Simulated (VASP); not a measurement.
Write the native input for VASP 6.6.1 that does the following.

```
Task                   : relaxation of cell and atoms
Functional             : PBE
Dispersion             : D3(BJ)
Potentials or basis    : VASP PAW PBE potentials, release 64 (In_d, Te)
Cutoff                 : 600 eV
k mesh                 : 10 × 10 × 10
Occupations            : gaussian, width 0.03 eV
Spin                   : no spin polarisation
Further INCAR settings : ALGO = Normal; EDIFF = 1e-06; IBRION = 2; EDIFFG = -0.01; NSW = 90; ISIF = 3
```

The structure of InTe lies in POSCAR:

```
InTe
1.0
    0.0000000000      3.0800000000      3.0800000000
    3.0800000000      0.0000000000      3.0800000000
    3.0800000000      3.0800000000      0.0000000000
In Te
1 1
Direct
    0.0000000000      0.0000000000      0.0000000000
    0.5000000000      0.5000000000      0.5000000000
```

One way to write it, as run:

INCAR

```
SYSTEM = InTe
PREC     = Accurate       ! precision mode
ENCUT    = 600            ! plane-wave cutoff, eV
EDIFF    = 1E-6           ! SCF threshold, eV
ISMEAR   = 0              ! smearing method
SIGMA    = 0.03           ! smearing width, eV
LREAL    = .FALSE.        ! projectors in reciprocal space
LASPH    = .TRUE.         ! aspherical terms in the spheres
NELM     = 80             ! most SCF steps
ALGO     = Normal         ! electronic algorithm
ISIF     = 3              ! what is computed and relaxed
LWAVE    = .FALSE.        ! write WAVECAR
LCHARG   = .FALSE.        ! write CHGCAR
GGA      = PE             ! functional
IVDW     = 12             ! dispersion correction
IBRION   = 2              ! ionic algorithm
NSW      = 90             ! ionic steps
EDIFFG   = -0.01          ! ionic threshold
```

KPOINTS

```
Automatic mesh
0
G
  10 10 10
  0 0 0
```

Potentials or basis: VASP PAW PBE potentials, release 64 (In_d, Te).

Launch:

```bash
$ cat potpaw_PBE.64/In_d/POTCAR potpaw_PBE.64/Te/POTCAR > POTCAR
$ mpirun -np 1 vasp_std > vasp.out
```

It gave:

* Relaxed volume: 29.54 Å³/atom
* Relaxed cell: a = 4.372 Å, b = 4.372 Å, c = 4.372 Å, α = 60.00°, β = 60.00°, γ = 60.00°
* Space group after relaxing (to 0.05 Å): Fm-3m (No. 225)
* Energy gained by relaxing: 0.5 meV/atom
* Ionic steps: 3
* Pressure after relaxing: 0.0 GPa
* Band gap on the k mesh: none (metal or under the smearing width)
* Dispersion energy per atom: -0.394 eV

Caveat: pairwise dispersion overbinds metals, which lowers pressure and volume.

It took 44 s on 1 thread of Intel(R) Xeon(R) Platinum 8488C (Sapphire Rapids), on a shared host, peak memory 0.24 GiB.
